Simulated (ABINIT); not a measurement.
The system is Li2S.

```
S Li
1.0
     0.00000    2.84450    2.84450
     2.84450    0.00000    2.84450
     2.84450    2.84450    0.00000
S Li
1 2
Direct
  0.00000 0.00000 0.00000
  0.75000 0.75000 0.75000
  0.25000 0.25000 0.25000
```

Base run:

```yaml
Program: ABINIT 10.8.3 (patched build)
Functional: RPBE
Potentials_or_basis: JTH PAW PBE v2.0
Cutoff: 544 eV
k_mesh: 8 × 8 × 8
Occupations: fermi-dirac, width 0.05 eV
Spin: no spin polarisation
```

Its results: band gap on the k mesh 3.54 eV, indirect (least direct gap 4.45 eV); pressure 1.7 GPa.

**Question.** The run is repeated on the same cell with these changes: functional from RPBE to rPW86PBE. What comes out?

**Answer.** Band gap on the k mesh 3.48 eV, indirect (least direct gap 4.34 eV); pressure 0.9 GPa.

Caveats: the PAW data sets were made with another functional, which shifts forces and pressure a little.

Wall-clock times with 3 atoms in the input: rPW86PBE band structure, 43 s on one thread of Arm Neoverse V2; RPBE band structure, 57 s on one thread of Arm Neoverse V1. The times give a sense of scale, and aren't a controlled comparison. The hosts were shared with other jobs.
